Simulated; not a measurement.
Crystal: AlIr.

```
Ir Al
1.0
     2.99455    0.00000    0.00000
     0.00000    2.99455    0.00000
     0.00000    0.00000    2.99455
Ir Al
1 1
Direct
  0.50000 0.50000 0.50000
  0.00000 0.00000 0.00000
```

The cell comes from a database or a generator and needn't be the stable form of this composition.

Base run:

| Property | Result |
| --- | --- |
| Program | unnamed code |
| Functional | r2SCAN |
| Potentials or basis | all-electron LAPW, scalar-relativistic |
| Cutoff | 247 eV |
| Density cutoff | 988 eV |
| Basis error allowed | 0.001 eV/atom |
| k mesh | 9 × 9 × 9 |
| Occupations | fermi-dirac, width 0.05 eV |
| Spin | no spin polarisation |

Its results: pressure -0.4 GPa.

Task: The run is repeated on the same cell with these changes: functional from r2SCAN to PBEsol. What comes out?

Result: Pressure -1.5 GPa.

Not every run made on this cell is shown here.

Wall-clock times with 2 atoms in the input: PBEsol band structure, 23 s; r2SCAN band structure, 29 s. They ran on one thread of Arm Neoverse N1. This isn't a like-for-like benchmark. The hosts were shared, and the program was a development build.
